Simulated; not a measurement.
# Si: F interstitial

Level of theory: DFT PBE, scalar-relativistic, plane waves, PAW. Run with 420 eV cutoff, 3×3×3 k-mesh, Gaussian smearing of 0.02 eV, collinear spin in charge 0 alone.

Host crystal, relaxed:

```yaml
crystal:
  lattice:
    - [3.85128, 0.00000, 0.00000]
    - [-1.92564, 3.33531, 0.00000]
    - [0.00000, 0.00000, 6.36502]
  atoms:
    - { symbol: Si, position: [0.33333, 0.66667, 0.06293] }
    - { symbol: Si, position: [0.66667, 0.33333, 0.56293] }
    - { symbol: Si, position: [0.33333, 0.66667, 0.43707] }
    - { symbol: Si, position: [0.66667, 0.33333, 0.93707] }
```

Supercell of 12 atoms, rows in host cell vectors: 0 0 -1; 2 1 0; -1 -2 0. Atoms relax at the host's cell, keeping the symmetry that the supercell leaves at the site. The cell is small, so energies carry finite-size errors of tenths of an eV. The host's Kohn–Sham gap is 0.45 eV. Atoms are taken from and returned to the elements' standard states.

Starting moments were lost in some runs.

Defect: F interstitial at (0.000, 0.000, 0.250) of the host cell.

Task: What is the formation energy of the neutral defect?

Result: -1.50 eV.

Task: Does the neutral defect carry a moment, and how do its surroundings relax?

Result: It adds no moment. The nearest neighbours before are 6 Si at 2.52 Å; after relaxation the atoms near the site are 6 Si at 2.50 Å; the largest move is 0.04 Å.

Time and hardware: 6 of the runs behind this (inputs of 2 to 13 atoms) needed 1.4 to 13 s of wall time each (median 4.1 s), on 1 to 4 threads of Arm Neoverse V1 or Arm Neoverse V2 (where recorded). Among them: PBE single point (12 atoms), 1.5 s on 4 threads; PBE relaxation (3 runs, 13 atoms), 4.4 to 13 s each on 4 threads. The times give a sense of scale, and aren't a controlled comparison. Some machines were shared, and the program was a development build.
